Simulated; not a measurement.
Crystal: ThSi2.

```
Th Si
1.0
     3.98500    0.00000    0.00000
    -1.99250    3.45111    0.00000
     0.00000    0.00000    4.22000
Th Si
1 2
Direct
  0.00000 0.00000 0.00000
  0.66667 0.33333 0.50000
  0.33333 0.66667 0.50000
```

| Quantity | Value |
| --- | --- |
| Program | unnamed code |
| Task | relaxation of cell and atoms |
| Functional | LDA |
| Potentials or basis | built-in PAW |
| Cutoff | 420 eV (not typed: the program's choice for these potentials) |
| k mesh | 8 × 8 × 6 |
| Occupations | fermi-dirac, width 0.05 eV |
| Spin | no spin polarisation |

At the start: volume 19.35 Å³/atom.

**Question.** Where does the relaxation end?

**Answer.** It ends after 5 steps and the volume is 19.57 Å³/atom (+1.2 %); space group P6/mmm (No. 191, to 0.05 Å).

Step by step:
| step | energy change (eV) | largest force (eV/Å) | volume (Å³) |
| --- | --- | --- | --- |
| 1 | 0.0000 | 0.0000 | 58.04 |
| 2 | -0.0241 | 0.0000 | 57.18 |
| 3 | -0.0396 | 0.0000 | 58.47 |
| 4 | -0.0401 | 0.0000 | 58.72 |
| 5 | -0.0404 | 0.0000 | 58.72 |

Final structure:
```
Th Si
1.0
     4.06710    0.00000    0.00000
    -2.03355    3.52221    0.00000
     0.00000    0.00000    4.09887
Th Si
1 2
Direct
  0.00000 0.00000 0.00000
  0.66667 0.33333 0.50000
  0.33333 0.66667 0.50000
```

Caveat: the plane-wave basis is chosen anew once the cell has moved, so the energies of steps on either side of that aren't comparable; the PAW data sets come from PBE, with cores solved anew for the run's functional, which leaves a small shift of forces and pressure.

The LDA cell relaxation behind this (3 atoms in its input) needed 6.8 s on 2 threads of Arm Neoverse V2, with a peak memory of 0.36 GiB. Launch command: `dft run input.yaml --threads 2 --pin off --max-ram 5632MiB --backend cpu --events-out ev --progress --plain --runs-dir out`. The host was shared, and the program was a development build.
